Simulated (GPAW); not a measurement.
Runs of GPAW 26.7.0 on AlAs. Symmetry: P6_3mc, No. 186, hexagonal system. Conventional cell: a = 4.002 Å, b = 4.002 Å, c = 6.578 Å, α = 90.00°, β = 90.00°, γ = 120.00°. As (site symmetry 3m) is surrounded by 4 Al at 2.45 to 2.46 Å. Al (site symmetry 3m) has 4 As at 2.45 to 2.46 Å as nearest neighbours. Measurements of this composition are mostly on another form, of space group No. 216.

```csv
task,level,potentials or basis,cell,k mesh,band path,band points,gap on the mesh (eV),pressure (GPa),V0 of scaled cells (Å³/atom),B0 (GPa),largest force (eV/Å)
band structure,LDA,"the program's PAW data sets (release 1.2.1) made for this functional, pw",as given,6 × 6 × 4,"GMKGALHA,LM,KH",60,1.65,(b),-,-,-
single point,PBE,"GPAW PAW data sets (gpaw-data 1.2.1), pw",as given,8 × 8 × 4,-,-,1.74,2.4,-,-,0.01
single point,PBE,"GPAW PAW data sets (gpaw-data 1.2.1), pw","atoms moved at random, drawn with an rms of 0.05 Å",8 × 8 × 4,-,-,1.64,2.6,-,-,0.98
equation of state,PBE,"GPAW PAW data sets (gpaw-data 1.2.1), pw",as given,8 × 8 × 4,-,-,-,-,23.59,(a),-
band structure,PBE,"GPAW PAW data sets (gpaw-data 1.2.1), pw",as given,6 × 6 × 4,"GMKGALHA,LM,KH",60,1.74,2.4,-,-,0.01
equation of state,LDA,"the program's PAW data sets (release 1.2.1) made for this functional, pw",as given,6 × 6 × 4,-,-,-,-,22.38,76,-
```

Alike in all rows: no spin polarisation; cutoff (eV) 600; smearing fermi-dirac 0.05 eV.

Q: Estimate the missing entries.

A: (a) 67; (b) -1.4.

Caveats: the cell was scaled at fixed shape and fractional positions, which overstates the stiffness of a crystal with free parameters, most of all of layers and chains (some runs).

A k mesh can miss the band edges, and the runs leave out spin-orbit coupling on As.

Wall times with 4 atoms in the input: LDA band structure, 75 s; PBE band structure, 76 s; PBE single point (2 runs), 36 s to 2.2 min each; LDA equation of state, 2.6 min; PBE equation of state, 4 min. They ran on one thread of Arm Neoverse V1. The times give a sense of scale, and aren't a controlled comparison. The hosts were shared with other jobs, which can slow a run.
